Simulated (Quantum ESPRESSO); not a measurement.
# LuH2 (Fm-3m) in Quantum ESPRESSO: notebook

Aim: see how the results for LuH2 move with the level of theory and the settings. Levels: LDA, PBE. Tasks: phonons, phonon dispersion, Wannier functions.

All numbers are computed with Quantum ESPRESSO 7.5; they aren't measurements. Logs are shortened: lines on timing, memory, paths and dates and some standing lists are left out, and cuts for length are marked.

### Step 1. The crystal as given

Symmetry: Fm-3m, No. 225, cubic system. The conventional cell has a = 5.033 Å, b = 5.033 Å, c = 5.033 Å, α = 90.00°, β = 90.00°, γ = 90.00°. Around Lu (site symmetry m-3m) lie 8 H at 2.18 Å. H (site symmetry -43m) is surrounded by 4 Lu at 2.18 Å.

### Step 2. Phonons, LDA

Input file pw.in:

```
&CONTROL
  calculation = 'scf'
  prefix = 'pwscf'
  outdir = './tmp'
  pseudo_dir = './pseudo'
  tprnfor = .true.
  tstress = .true.
  disk_io = 'low'
/
&SYSTEM
  ibrav = 0
  nat = 3
  ntyp = 2
  ecutwfc = 40
  ecutrho = 240
  nbnd = 21
  occupations = 'smearing'
  smearing = 'gaussian'
  degauss = 0.00999582
/
&ELECTRONS
  conv_thr = 6d-10
  electron_maxstep = 120
  mixing_beta = 0.5
/
ATOMIC_SPECIES
Lu   174.9668 Lu.LDA_PW-JTH.UPF
H      1.0080 H.LDA_PW-JTH.UPF
CELL_PARAMETERS angstrom
   0.0000000000    2.5165000000    2.5165000000
   2.5165000000    0.0000000000    2.5165000000
   2.5165000000    2.5165000000    0.0000000000
ATOMIC_POSITIONS crystal
Lu     0.0000000000    0.0000000000    0.0000000000
H      0.7500000000    0.7500000000    0.7500000000
H      0.2500000000    0.2500000000    0.2500000000
K_POINTS automatic
9 9 9 0 0 0
```

Input file relax.in:

```
&CONTROL
  calculation = 'vc-relax'
  prefix = 'pwscf'
  outdir = './tmp'
  pseudo_dir = './pseudo'
  tprnfor = .true.
  tstress = .true.
  disk_io = 'low'
  nstep = 40
  forc_conv_thr = 0.0001
  etot_conv_thr = 1d-06
/
&SYSTEM
  ibrav = 0
  nat = 3
  ntyp = 2
  ecutwfc = 40
  ecutrho = 240
  nbnd = 21
  occupations = 'smearing'
  smearing = 'gaussian'
  degauss = 0.00999582
/
&ELECTRONS
  conv_thr = 6d-10
  electron_maxstep = 120
  mixing_beta = 0.5
/
&IONS
  ion_dynamics = 'bfgs'
/
&CELL
  cell_dynamics = 'bfgs'
  press = 0
  press_conv_thr = 0.2
/
ATOMIC_SPECIES
Lu   174.9668 Lu.LDA_PW-JTH.UPF
H      1.0080 H.LDA_PW-JTH.UPF
CELL_PARAMETERS angstrom
   0.0000000000    2.5165000000    2.5165000000
   2.5165000000    0.0000000000    2.5165000000
   2.5165000000    2.5165000000    0.0000000000
ATOMIC_POSITIONS crystal
Lu     0.0000000000    0.0000000000    0.0000000000
H      0.7500000000    0.7500000000    0.7500000000
H      0.2500000000    0.2500000000    0.2500000000
K_POINTS automatic
9 9 9 0 0 0
```

Input file scf2.in:

```
&CONTROL
  calculation = 'scf'
  prefix = 'pwscf'
  outdir = './tmp'
  pseudo_dir = './pseudo'
  tprnfor = .true.
  tstress = .true.
  disk_io = 'low'
/
&SYSTEM
  ibrav = 0
  nat = 3
  ntyp = 2
  ecutwfc = 40
  ecutrho = 240
  nbnd = 21
  occupations = 'smearing'
  smearing = 'gaussian'
  degauss = 0.00999582
/
&ELECTRONS
  conv_thr = 1d-13
  electron_maxstep = 120
  mixing_beta = 0.5
  startingpot = 'file'
  startingwfc = 'file'
/
ATOMIC_SPECIES
Lu   174.9668 Lu.LDA_PW-JTH.UPF
H      1.0080 H.LDA_PW-JTH.UPF
CELL_PARAMETERS angstrom
   0.0000000000    2.4538463583    2.4538463583
   2.4538463583    0.0000000000    2.4538463583
   2.4538463583    2.4538463583    0.0000000000
ATOMIC_POSITIONS crystal
Lu     0.0000000000    0.0000000000    0.0000000000
H      0.7500000000    0.7500000000    0.7500000000
H      0.2500000000    0.2500000000    0.2500000000
K_POINTS automatic
9 9 9 0 0 0
```

Input file ph.in:

```
phonons of LuH2
&INPUTPH
  prefix = 'pwscf'
  outdir = './tmp'
  tr2_ph = 1d-16
  fildyn = 'dyn'
  niter_ph = 60
  alpha_mix(1) = 0.4
/
0.0000000000 0.0000000000 0.0000000000
```

Input file dynmat.in:

```
&INPUT
  fildyn = 'dyn'
  asr = 'crystal'
  filout = 'dynmat.disp'
  fileig = 'dynmat.eig'
/
```

Potentials or basis: JTH 2.0 LDA.

Run with:

```console
$ OMP_NUM_THREADS=1 pw.x -in pw.in > pw.out
$ OMP_NUM_THREADS=1 pw.x -in relax.in > relax.out
$ OMP_NUM_THREADS=1 pw.x -in scf2.in > scf2.out
$ OMP_NUM_THREADS=1 ph.x -in ph.in > ph.out
$ OMP_NUM_THREADS=1 dynmat.x -in dynmat.in > dynmat.out
```

pw.out:

```text
This program is part of the open-source Quantum ESPRESSO suite
     for quantum simulation of materials; please cite
         "P. Giannozzi et al., J. Phys.:Condens. Matter 21 395502 (2009);
         "P. Giannozzi et al., J. Phys.:Condens. Matter 29 465901 (2017);
         "P. Giannozzi et al., J. Chem. Phys. 152 154105 (2020);
     in publications or presentations arising from this work. More details at

     file Lu.LDA_PW-JTH.UPF: wavefunction(s)  5S 6S 5P 0P 5D 0D 4F 0F renormalized
     file H.LDA_PW-JTH.UPF: wavefunction(s)  1S 0S 0P renormalized
     Message from routine setup:
     using ibrav=0 with symmetry is DISCOURAGED, use correct ibrav instead

     G-vector sticks info
     --------------------
     sticks:   dense  smooth     PW     G-vecs:    dense   smooth      PW
     Sum         745     499    163                13539     7391    1363

     Using Slab Decomposition

     bravais-lattice index     =            0
     lattice parameter (alat)  =       6.7253  a.u.
     unit-cell volume          =     215.0886 (a.u.)^3
     number of atoms/cell      =            3
     number of atomic types    =            2
     number of electrons       =        27.00
     number of Kohn-Sham states=           21
     kinetic-energy cutoff     =      40.0000  Ry
     charge density cutoff     =     240.0000  Ry
     scf convergence threshold =      6.0E-10
     mixing beta               =       0.5000
     number of iterations used =            8  plain     mixing
     Exchange-correlation= SLA PW NOGX NOGC
                           (   1   4   0   0   0   0   0)

     celldm(1)=   6.725287  celldm(2)=   0.000000  celldm(3)=   0.000000
     celldm(4)=   0.000000  celldm(5)=   0.000000  celldm(6)=   0.000000

     crystal axes: (cart. coord. in units of alat)
               a(1) = (   0.000000   0.707107   0.707107 )
               a(2) = (   0.707107   0.000000   0.707107 )
               a(3) = (   0.707107   0.707107   0.000000 )

     reciprocal axes: (cart. coord. in units 2 pi/alat)
               b(1) = ( -0.707107  0.707107  0.707107 )
               b(2) = (  0.707107 -0.707107  0.707107 )
               b(3) = (  0.707107  0.707107 -0.707107 )

     PseudoPot. # 1 for Lu read from file:
     Lu.LDA_PW-JTH.UPF
     Pseudo is Projector augmented-wave + core cor, Zval = 25.0
     Generated using ATOMPAW code
     Shape of augmentation charge: SINC**2
     Using radial grid of 1118 points,  8 beta functions with:
                l(1) =   0
                l(2) =   0
                l(3) =   1
                l(4) =   1
                l(5) =   2
                l(6) =   2
                l(7) =   3
                l(8) =   3
     Q(r) pseudized with 0 coefficients

     PseudoPot. # 2 for H  read from file:
     H.LDA_PW-JTH.UPF
     Pseudo is Projector augmented-wave + core cor, Zval =  1.0
     Generated using ATOMPAW code
     Shape of augmentation charge: SINC**2
     Using radial grid of  777 points,  3 beta functions with:
                l(1) =   0
                l(2) =   0
                l(3) =   1
     Q(r) pseudized with 0 coefficients

     atomic species   valence    mass     pseudopotential
     Lu               25.00   174.96680     Lu( 1.00)
     H                 1.00     1.00800     H ( 1.00)

     48 Sym. Ops., with inversion, found

   Cartesian axes

     site n.     atom                  positions (alat units)
         1        Lu     tau(   1) = (   0.0000000   0.0000000   0.0000000  )
         2        H      tau(   2) = (   1.0606602   1.0606602   1.0606602  )
         3        H      tau(   3) = (   0.3535534   0.3535534   0.3535534  )

     number of k points=    35  Gaussian smearing, width (Ry)=  0.0100
                       cart. coord. in units 2pi/alat
        k(    1) = (   0.0000000   0.0000000   0.0000000), wk =   0.0027435
        k(    2) = (   0.0785674   0.0785674  -0.0785674), wk =   0.0219479
        k(    3) = (   0.1571348   0.1571348  -0.1571348), wk =   0.0219479
        k(    4) = (   0.2357023   0.2357023  -0.2357023), wk =   0.0219479
        k(    5) = (   0.3142697   0.3142697  -0.3142697), wk =   0.0219479
        k(    6) = (   0.1571348   0.0000000  -0.0000000), wk =   0.0164609
[... 27 lines left out ...]
        k(   34) = (  -0.0000000  -0.4714045   0.6285394), wk =   0.0658436
        k(   35) = (  -0.0785674  -0.3928371   0.7071068), wk =   0.0658436

     Dense  grid:    13539 G-vectors     FFT dimensions: (  36,  36,  36)

     Smooth grid:     7391 G-vectors     FFT dimensions: (  27,  27,  27)

     Initial potential from superposition of free atoms

     starting charge      26.9971, renormalised to      27.0000
     Starting wfcs are   42 randomized atomic wfcs

     Self-consistent Calculation

     iteration #  1     ecut=    40.00 Ry     beta= 0.50
     Davidson diagonalization with overlap
     ethr =  1.00E-02,  avg # of iterations =  6.5

     total energy              =   -1044.45521605 Ry
     estimated scf accuracy    <       8.73377297 Ry

     iteration #  2     ecut=    40.00 Ry     beta= 0.50
     Davidson diagonalization with overlap
     ethr =  1.00E-02,  avg # of iterations =  7.6

     total energy              =   -1067.39246245 Ry
     estimated scf accuracy    <      16.96467630 Ry

     iteration #  3     ecut=    40.00 Ry     beta= 0.50
     Davidson diagonalization with overlap
     ethr =  1.00E-02,  avg # of iterations =  2.1

     total energy              =   -1068.35523395 Ry
     estimated scf accuracy    <       2.51856347 Ry

     iteration #  4     ecut=    40.00 Ry     beta= 0.50
     Davidson diagonalization with overlap
     ethr =  9.33E-03,  avg # of iterations =  1.0

     total energy              =   -1066.35628793 Ry
     estimated scf accuracy    <       1.81252240 Ry

     iteration #  5     ecut=    40.00 Ry     beta= 0.50
     Davidson diagonalization with overlap
     ethr =  6.71E-03,  avg # of iterations =  2.0

     total energy              =   -1064.27674383 Ry
     estimated scf accuracy    <       0.80413203 Ry

     iteration #  6     ecut=    40.00 Ry     beta= 0.50
     Davidson diagonalization with overlap
     ethr =  2.98E-03,  avg # of iterations =  2.7

     total energy              =   -1065.09808265 Ry
     estimated scf accuracy    <       0.06101610 Ry

     iteration #  7     ecut=    40.00 Ry     beta= 0.50
     Davidson diagonalization with overlap
     ethr =  2.26E-04,  avg # of iterations =  4.1
[... 39 lines left out ...]
     iteration # 13     ecut=    40.00 Ry     beta= 0.50
     Davidson diagonalization with overlap
     ethr =  6.52E-08,  avg # of iterations =  2.0

     total energy              =   -1065.19216075 Ry
     estimated scf accuracy    <       0.00000824 Ry

     iteration # 14     ecut=    40.00 Ry     beta= 0.50
     Davidson diagonalization with overlap
     ethr =  3.05E-08,  avg # of iterations =  3.1

     total energy              =   -1065.19216486 Ry
     estimated scf accuracy    <       0.00000012 Ry

     iteration # 15     ecut=    40.00 Ry     beta= 0.50
     Davidson diagonalization with overlap
     ethr =  4.63E-10,  avg # of iterations =  4.0

     total energy              =   -1065.19216521 Ry
     estimated scf accuracy    <       0.00000036 Ry

     iteration # 16     ecut=    40.00 Ry     beta= 0.50
     Davidson diagonalization with overlap
     ethr =  4.63E-10,  avg # of iterations =  3.0

     total energy              =   -1065.19216537 Ry
     estimated scf accuracy    <       0.00000002 Ry

     iteration # 17     ecut=    40.00 Ry     beta= 0.50
     Davidson diagonalization with overlap
     ethr =  5.92E-11,  avg # of iterations =  2.1

     End of self-consistent calculation

          k = 0.0000 0.0000 0.0000 (   941 PWs)   bands (ev):

   -40.6427 -11.1826 -11.1826 -11.1826   6.2037  10.2825  10.5630  10.5630
    10.5630  10.6300  10.6300  10.6300  15.4967  16.7973  16.7973  16.7973
    19.5986  19.5986  25.6279  28.4454  28.4454

          k = 0.0786 0.0786-0.0786 (   917 PWs)   bands (ev):

   -40.6401 -11.2369 -11.1893 -11.1893   6.4847  10.2813  10.5616  10.5680
    10.5680  10.6209  10.6209  10.6305  14.1715  16.9560  16.9560  18.4316
    19.4379  19.4379  24.7437  28.8717  29.0475

          k = 0.1571 0.1571-0.1571 (   917 PWs)   bands (ev):

   -40.6337 -11.3713 -11.2061 -11.2061   7.2393  10.2786  10.5603  10.5779
    10.5779  10.6019  10.6019  10.6312  12.7907  17.1953  17.1953  19.3772
    19.3772  20.4375  23.9056  26.6765  30.3096

          k = 0.2357 0.2357-0.2357 (   926 PWs)   bands (ev):

   -40.6264 -11.5190 -11.2250 -11.2250   8.1755  10.2795  10.5687  10.5691
    10.5691  10.6038  10.6038  10.6320  11.9157  17.0968  17.0968  20.0394
    20.0394  21.0775  23.8207  24.8996  28.9060

          k = 0.3143 0.3143-0.3143 (   923 PWs)   bands (ev):

   -40.6216 -11.6128 -11.2373 -11.2373   8.8002  10.2887  10.5569  10.5569
    10.5804  10.6138  10.6138  10.6325  11.6059  16.9064  16.9064  20.9041
    20.9505  20.9505  22.0318  26.5258  27.2250

          k = 0.1571 0.0000-0.0000 (   925 PWs)   bands (ev):

   -40.6393 -11.2375 -11.2001 -11.2001   6.5815  10.2807  10.5636  10.5683
    10.5683  10.6217  10.6220  10.6220  13.9057  17.0390  17.0390  18.8032
    18.8886  19.7726  24.8725  28.5980  28.5980

          k = 0.2357 0.0786-0.0786 (   919 PWs)   bands (ev):

   -40.6341 -11.3370 -11.2201 -11.2147   7.1914  10.2781  10.5626  10.5765
    10.5782  10.6013  10.6084  10.6227  12.8378  17.2192  17.3200  18.4110
    19.9151  20.5360  24.3598  27.3157  28.8391

          k = 0.3143 0.1571-0.1571 (   921 PWs)   bands (ev):

   -40.6271 -11.4733 -11.2398 -11.2379   8.1069  10.2770  10.5661  10.5730
    10.5793  10.5962  10.6043  10.6235  11.9469  16.7815  17.3804  19.0636
    20.4109  21.9163  24.3264  24.5373  28.0824
[... 133 lines left out ...]
          k =-0.0786-0.3928 0.5500 (   920 PWs)   bands (ev):

   -40.6155 -11.5208 -11.4279 -11.2928  10.0113  10.2997  10.5486  10.5647
    10.5873  10.5957  10.6098  10.7379  11.1613  14.7462  17.8641  19.8798
    20.8866  22.3382  23.9844  25.5820  26.7522

          k =-0.0000-0.3143 0.4714 (   915 PWs)   bands (ev):

   -40.6180 -11.5119 -11.3997 -11.2699   9.6200  10.2850  10.5483  10.5748
    10.5889  10.6034  10.6071  10.6677  11.2053  15.1936  18.0488  19.4534
    20.8207  22.5198  24.0624  25.5451  26.5234

          k =-0.0786-0.5500 0.7071 (   927 PWs)   bands (ev):

   -40.6145 -11.5759 -11.3601 -11.3264  10.2507  10.2514  10.5600  10.5695
    10.5700  10.5993  10.6023  10.7282  11.1429  13.8366  19.1097  20.7085
    21.4886  21.9577  22.8579  24.9670  26.5058

          k =-0.0000-0.4714 0.6285 (   917 PWs)   bands (ev):

   -40.6139 -11.5387 -11.4194 -11.3207  10.2428  10.3136  10.5546  10.5644
    10.5734  10.5937  10.6042  10.7641  11.2516  14.0319  18.1581  20.8591
    20.9801  22.1605  23.0591  25.6012  26.9005

          k =-0.0786-0.3928 0.7071 (   913 PWs)   bands (ev):

   -40.6142 -11.5042 -11.4445 -11.3246  10.2532  10.2944  10.5532  10.5675
    10.5714  10.5958  10.6010  10.9531  10.9793  14.4424  17.4484  20.8242
    21.2402  22.4651  22.6140  26.0453  27.5251

     the Fermi energy is    15.4626 ev

!    total energy              =   -1065.19216537 Ry
     total all-electron energy =     -1065.192165 Ry
     estimated scf accuracy    <          1.6E-10 Ry
     smearing contrib. (-TS)   =      -0.00059639 Ry
     internal energy E=F+TS    =   -1065.19156898 Ry

     The total energy is F=E-TS. E is the sum of the following terms:
     one-electron contribution =    -429.77020482 Ry
     hartree contribution      =     137.09987424 Ry
     xc contribution           =     -37.78734078 Ry
     ewald contribution        =    -310.91201768 Ry
     one-center paw contrib.   =    -423.82187994 Ry

     convergence has been achieved in  17 iterations

     Forces acting on atoms (cartesian axes, Ry/au):

     atom    1 type  1   force =     0.00000000   -0.00000000   -0.00000000
     atom    2 type  2   force =    -0.00000000   -0.00000000   -0.00000000
     atom    3 type  2   force =     0.00000000    0.00000000    0.00000000

     Total force =     0.000000     Total SCF correction =     0.000000

     Computing stress (Cartesian axis) and pressure

          total   stress  (Ry/bohr**3)                   (kbar)     P=      -63.39
  -0.00043092  -0.00000000  -0.00000000          -63.39       -0.00       -0.00
  -0.00000000  -0.00043092  -0.00000000           -0.00      -63.39       -0.00
  -0.00000000  -0.00000000  -0.00043092           -0.00       -0.00      -63.39

=------------------------------------------------------------------------------=
   JOB DONE.
=------------------------------------------------------------------------------=
```

Wall time 12 min (1 thread of Arm Neoverse V2, shared host); peak memory 0.17 GiB.

Results:

| Property | Result |
| --- | --- |
| Free energy | -14492.7199 eV |
| Relaxed volume | 9.85 Å³/atom |
| Relaxed cell | a = 3.470 Å, b = 3.470 Å, c = 3.470 Å, α = 60.00°, β = 60.00°, γ = 60.00° |
| Space group after relaxing (to 0.05 Å) | Fm-3m (No. 225) |
| Pressure after relaxing | 0.1 GPa |
| Band gap on the k mesh | none (metal or under the smearing width) |
| Highest phonon frequency at Γ | 1232 cm⁻¹ |

Step by step:
```csv
step,energy change (eV),largest force (eV/Å),pressure (GPa),volume (Å³)
1,0.0000,0.0000,-6.34,31.87
2,-0.0364,0.0000,-4.17,30.85
3,-0.0542,0.0000,0.69,29.37
4,-0.0546,0.0000,-0.08,29.57
5,-0.0546,0.0000,0.05,29.55
6,-0.0546,0.0000,-0.02,29.55
7,-0.0546,0.0000,0.01,29.55
```

Final structure:
```
Lu H
1.0
     0.00000    2.45385    2.45385
     2.45385    0.00000    2.45385
     2.45385    2.45385    0.00000
Lu H
1 2
Direct
  0.00000 0.00000 0.00000
  0.75000 0.75000 0.75000
  0.25000 0.25000 0.25000
```

Phonon frequencies in cm⁻¹ (negative: imaginary):
| q point | frequencies |
| --- | --- |
| (0.000, 0.000, 0.000) | 3 3 3 1038 1038 1038 1232 1232 1232 |

Optical modes at Γ, degenerate ones joined:
```
cm⁻¹  components  symmetry  active in
1038           3       T1u         IR
1232           3       T2g      Raman
```

Caveat: the cutoff is low for these files, which shifts pressure and relaxed volume.

[end of part 1 of 3]
